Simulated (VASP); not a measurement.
AlRh:

```
Rh Al
1.0
     2.97732    0.00000    0.00000
     0.00000    2.97732    0.00000
     0.00000    0.00000    2.97732
Rh Al
1 1
Direct
  0.50000 0.50000 0.50000
  0.00000 0.00000 0.00000
```

The cell comes from a database or a generator and needn't be the stable form of this composition.

Base run:

| Property | Result |
| --- | --- |
| Program | VASP 6.6.1 |
| Functional | PW91 |
| Potentials or basis | VASP PAW PBE potentials, release 64 (Rh_pv, Al) |
| Cutoff | 520 eV |
| k mesh | 9 × 9 × 9 |
| Occupations | fermi-dirac, width 0.05 eV |
| Spin | no spin polarisation |

Its results: pressure 5.3 GPa.

Task: After a change of settings the same cell gave: pressure -5.6 GPa. Which change was it?
A. functional from PW91 to BLYP
B. functional from PW91 to r2SCAN; further incar settings from ALGO = Fast; EDIFF = 1e-07 to ALGO = Normal; EDIFF = 1e-07
C. functional from PW91 to LDA; potentials or basis from VASP PAW PBE potentials, release 64 (Rh_pv, Al) to VASP PAW LDA potentials, release 64 (Rh_pv, Al)
D. functional from PW91 to revPBE

Result: C.

Caveats: the PAW data sets were made with another functional, which shifts forces and pressure a little (some runs).

Runs at the PBE level aren't shown here.

Cost: 11 timed runs behind this (inputs of 2 atoms) took 16 to 67 s of wall time each (median 18 s), on one MPI rank of AMD EPYC 9R45 (Zen 5). Of these: LDA band structure, 16 s; revPBE band structure, 16 s; PW91 band structure, 16 s; BLYP band structure, 25 s; SCAN band structure, 66 s; r2SCAN band structure, 67 s. This isn't a like-for-like benchmark. The hosts were shared, so the times are rough.
